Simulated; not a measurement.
# CaHg: what changed settings do

The reference input for the program (plane-wave DFT with PAW):

```yaml
crystal:
  lattice:
    - [3.75465468, 0.0, 0.0]
    - [0.0, 3.75465468, 0.0]
    - [0.0, 0.0, 3.75465468]
  atoms:
    - { symbol: Ca, position: [0.0, 0.0, 0.0] }
    - { symbol: Hg, position: [0.5, 0.5, 0.5] }
basis:
  ecutwfc: 420
kpoints:
  mp_grid: { grid: [6, 6, 6] }
hamiltonian:
  xc: pbe
scf:
  occupations: { method: gaussian, width: 0.1 }
output:
  forces: true
  stress: true
  eigenvalues: true
```

Command:

```bash
dft run input.yaml --threads 1 --pin off --max-ram 1331MiB --backend cpu --events-out ev --progress --plain --runs-dir out
```

The run converges in 6 SCF iterations on 20 irreducible k-points: pressure 1.80 GPa, no gap.

The inputs are trials, many of them unsound on purpose. Their numbers show the effect of the settings and aren't properties of the material. Each trial's input is given as a difference from the reference's; energies are extrapolated to zero smearing where there is one, and pressure is positive in compression. Charged cells sit in a uniform background, and their pressures hang on that convention.

Question: Trial 1 (origin moved):

```diff
 crystal:
   atoms:
-    - { symbol: Ca, position: [0.0, 0.0, 0.0] }
-    - { symbol: Hg, position: [0.5, 0.5, 0.5] }
+    - { symbol: Ca, position: [0.177, 0.642, 0.649] }
+    - { symbol: Hg, position: [0.677, 1.142, 1.149] }
 basis:
+  ecutrho_ratio: 6
 kpoints:
-  mp_grid: { grid: [6, 6, 6] }
+  mp_grid: { grid: [4, 4, 4], shift: [0.5, 0.5, 0] }
 hamiltonian:
+  hubbard: { sites: [{ species: Hg, l: d, u_eff: 2.7 }] }
 scf:
-  occupations: { method: gaussian, width: 0.1 }
+  occupations: { method: tetrahedron_uncorrected }
```

How does this run end?

Answer: The run converges in 9 SCF iterations on 9 irreducible k-points: pressure 2.28 GPa, no gap. It warns that the printed bands weren't solved further after the SCF; that the count of filled bands differs between k-points; that the mesh lowers the symmetry. Under a U the state reached may not be the lowest.

Question: Trial 2:

```diff
 kpoints:
-  mp_grid: { grid: [6, 6, 6] }
+  mp_grid: { grid: [7, 7, 6] }
 scf:
+  convergence: { dr2_threshold: "1e-4 eV" }
```

What does the program give?

Answer: The run converges in 6 SCF iterations on 40 irreducible k-points: energy 16.5 meV per atom below the reference, pressure 1.67 GPa, no gap. It warns that the SCF threshold is loose for the forces; that the SCF threshold is loose for the stress; that the mesh lowers the symmetry.

Question: Trial 3:

```diff
 kpoints:
-  mp_grid: { grid: [6, 6, 6] }
+  mp_grid: { grid: [1, 1, 1] }
 output:
-  forces: true
-  stress: true
+  forces: false
+  stress: false
```

What does the program give?

Answer: The run converges in 8 SCF iterations on 1 irreducible k-point: energy 849 meV per atom above the reference, no gap.

Question: Trial 4:

```diff
 crystal:
   atoms:
-    - { symbol: Ca, position: [0.0, 0.0, 0.0] }
+    - { symbol: Ca, position: [0.0, 0.0, 0.0], spin: 0.5 }
 kpoints:
-  mp_grid: { grid: [6, 6, 6] }
+  mp_grid: { grid: [4, 4, 4] }
 hamiltonian:
-  xc: pbe
+  xc: pw92
 scf:
+  lower_state_search: "off"
+  max_iter: 80
+  convergence: { dr2_threshold: "1e-10 eV" }
 output:
+  populations: true
+magnetization:
+  spin_polarized: true
```

How does this run end?

Answer: The run converges in 14 SCF iterations on 10 irreducible k-points: pressure -3.01 GPa, no gap, cell moment 0.00 μB. It warns that the starting moments were lost.

Question: Trial 5:

```diff
+total_charge: 2
 hamiltonian:
+  hubbard: { sites: [{ species: Hg, l: d, u: 3.3, j: 0.69 }] }
 scf:
-  occupations: { method: gaussian, width: 0.1 }
+  occupations: { method: tetrahedron }
```

What happens?

Answer: The run converges in 9 SCF iterations on 20 irreducible k-points: pressure 23.35 GPa (with the neutralising background of the charged cell), no gap. It warns that the printed bands weren't solved further after the SCF; that the count of filled bands differs between k-points; that forces and stress under tetrahedra may miss the energy's slope.

Question: Trial 6:

```diff
 basis:
-  ecutwfc: 420
+  ecutwfc: 440
 kpoints:
-  mp_grid: { grid: [6, 6, 6] }
+  mp_grid: { grid: [2, 2, 2], shift: [0.25, 0.25, 0.25] }
```

How does this run end?

Answer: The run converges in 6 SCF iterations on 4 irreducible k-points: energy 66.5 meV per atom above the reference, pressure 2.11 GPa, no gap. It warns that the mesh lowers the symmetry.

Time and hardware: 7 timed runs behind this (inputs of 2 atoms) took 1.1 to 6.4 s of wall time each (median 4.1 s), on one thread (processor not recorded). Of these: PBE single point (4 runs), 1.1 to 4.1 s each; PBE+U single point (2 runs), 4.3 to 6.4 s each. Each time covers all that its run computed. The program was a development build.
